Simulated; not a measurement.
Nb under changes of volume

One of the cells (18.922 Å³/atom); the others are scaled copies at fixed shape and fractional positions:

```
Nb
1.0
     0.00000    2.11500    2.11500
     2.11500    0.00000    2.11500
     2.11500    2.11500    0.00000
Nb
1
Direct
  0.00000 0.00000 0.00000
```

This isn't the form of Nb at room conditions, which is bcc.

* Program: an electronic-structure code
* Functional: r2SCAN
* Potentials or basis: all-electron LAPW, scalar-relativistic
* Cutoff: 200 eV (chosen from the basis error)
* Basis error allowed: 0.001 eV/atom
* k mesh: 11 × 11 × 11
* Occupations: fermi-dirac, width 0.05 eV
* Spin: no spin polarisation

```csv
volume (Å³/atom),energy over the lowest point (meV/atom),pressure (GPa)
17.786,?,?
18.165,5.52,4.4
18.543,0.00,0.8
18.922,2.52,-2.5
19.300,12.22,-5.4
19.679,28.39,-8.1
20.057,50.50,-10.5
```

Q: What does the run at 17.786 Å³/atom give?

A: Energy over the lowest point 20.20 meV/atom; pressure 8.4 GPa.

Worked out: A Birch-Murnaghan fit of order 3 (a polynomial in V^(-2/3)) to the other rows has its minimum at 18.61 Å³/atom with B0 = V·E''(V) = 163 GPa and B' = 4.0. It gives 19.88 meV/atom at 17.786 Å³/atom, against the run's 20.20, and -dE/dV = 8.1 GPa, against 8.4.

Energies are extrapolated to zero smearing.

The runs don't all hold the same shells in valence.

Time and hardware: 7 timed runs behind this (r2SCAN single point) took 5.2 to 5.8 s of wall time each (median 5.3 s), on one thread of Arm Neoverse V1. Launch command: `dft run input.yaml --threads 1 --pin off --max-ram 3072MiB --backend cpu --events-out ev --progress --plain --runs-dir out`. The hosts were shared, and the program was a development build.
